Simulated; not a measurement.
Crystal: MgBr2.

```
Br Mg
1.0
     3.81000    0.00000    0.00000
    -1.90500    3.29956    0.00000
     0.00000    0.00000    6.26000
Br Mg
2 1
Direct
  0.66667 0.33333 0.75000
  0.33333 0.66667 0.25000
  0.00000 0.00000 0.00000
```

Base run:

| Property | Result |
| --- | --- |
| Program | unnamed code |
| Functional | PBEsol |
| Potentials or basis | all-electron LAPW, scalar-relativistic |
| Cutoff | 174 eV (chosen from the basis error) |
| Basis error allowed | 0.002 eV/atom |
| k mesh | 8 × 8 × 5 |
| Occupations | fermi-dirac, width 0.05 eV |
| Spin | no spin polarisation |

Its results: band gap on the k mesh 4.12 eV, direct; pressure -0.9 GPa; largest force 0.402 eV/Å.

**Question.** The run is repeated on the same cell with these changes: functional from PBEsol to LDA. What comes out?

**Answer.** Band gap on the k mesh 3.94 eV, direct; pressure -2.6 GPa; largest force 0.492 eV/Å.

LDA binds more tightly than PBEsol, so the same cell stands under less pressure.

Caveats: the cell's inner coordinates are idealised or old, which leaves forces on the atoms; this functional lacks dispersion, which binds the layers, so the pressure and a relaxed spacing across them are unreliable (some runs).

Wall-clock times with 3 atoms in the input: LDA band structure, 10 s; PBEsol band structure, 10 s. They ran on 2 threads of Arm Neoverse V2. The times give a sense of scale, and aren't a controlled comparison. The hosts were shared, and the program was a development build.
